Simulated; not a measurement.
# HfO2 with Bi replacing Hf: Gradients around a point defect

Defect: Bi replacing Hf, cell charge -1, 24 atoms; a supercell of HfO2 (fluorite type, Fm-3m) built from a structure deposited in the COD, with all atoms left at the host's positions.

Space group Fm-3m (No. 225); a = 10.2300 Å.

```csv
site,Wyckoff,site symmetry,x,y,z
Bi,4a,m-3m,0.0000,0.0000,0.0000
Hf2,24d,m.mm,0.2500,0.2500,0.0000
Hf8,4b,m-3m,0.5000,0.5000,0.5000
O9,32f,.3m,0.1250,0.1250,0.1250
O12,32f,.3m,0.6250,0.3750,0.3750
```

One atom of each set is listed; the run and its k-mesh use a cell of 24 atoms with edges of 7.23, 7.23, 7.23 Å.

Level of theory: DFT, PBE, plane waves and PAW, scalar-relativistic, 420 eV cutoff, Γ-centred 3×3×3 k-points, Fermi–Dirac smearing 0.01 eV, cell charge -1.

Conventions: |V_zz| ≥ |V_yy| ≥ |V_xx|, η = (V_xx − V_yy)/V_zz, C_Q = eQV_zz/h.

Moments used: Q(209Bi) = -516.0 mb; Q(17O) = -25.58 mb; Q(177Hf) = 3365 mb.

(1) List the sites by distance from the defect with their parameters.

Results:

(1) The run is not spin-polarised.

| site | atoms alike | distance (Å) | to the next image (Å) | V_zz (10²¹ V/m²) | η | C_Q (MHz) |
| --- | --- | --- | --- | --- | --- | --- |
| Bi | 1 | 0.00 | 7.23 | 0.00 | – | 0 |
| O9 | 8 | 2.21 | 5.57 | -0.20 | 0.00 | 0.123 |
| Hf2 | 6 | 3.62 | 3.62 | 3.18 | 0.23 | 259 |
| O12 | 8 | 4.24 | 4.24 | -0.39 | 0.00 | 0.240 |
| Hf8 | 1 | 5.12 | 5.12 | 0.00 | – | 0 |

In the pure host every site is cubic and has no gradient, so all of these come from the defect and its images.

The impurity has 8 O at 2.21 Å.

The defect repeats with the cell of 24 atoms, so it feels its images. Hf2, O12 and Hf8 lie about as near to a second image as to the first, so V_zz and η there (zeros too) aren't those beside a lone defect. This high-symmetry form of HfO2 is unstable when cold, to shifts of the oxygen columns, towards the tetragonal form. The symmetry of the cell holds that distortion back, wholly or in part, and it would change the field gradients, the more the larger the distortion. A uniform background compensates the cell's charge. Without spin–orbit coupling the gradients at and beside Bi and Hf can be off by some per cent, at some sites by more. The neighbours have not yet relaxed around the defect (largest force 2.7 eV/Å), and relaxing can change the values around it severalfold.

Cost: the run behind this (24 atoms in its input) took 32 s on one thread of Arm Neoverse V1, with a peak memory of 0.76 GiB. Launch command: `dft run input.yaml --threads 1 --pin off --max-ram 3072MiB --backend cpu --events-out ev --progress --plain --runs-dir out`. The machine was shared, so the time is rough. The program was a development build.
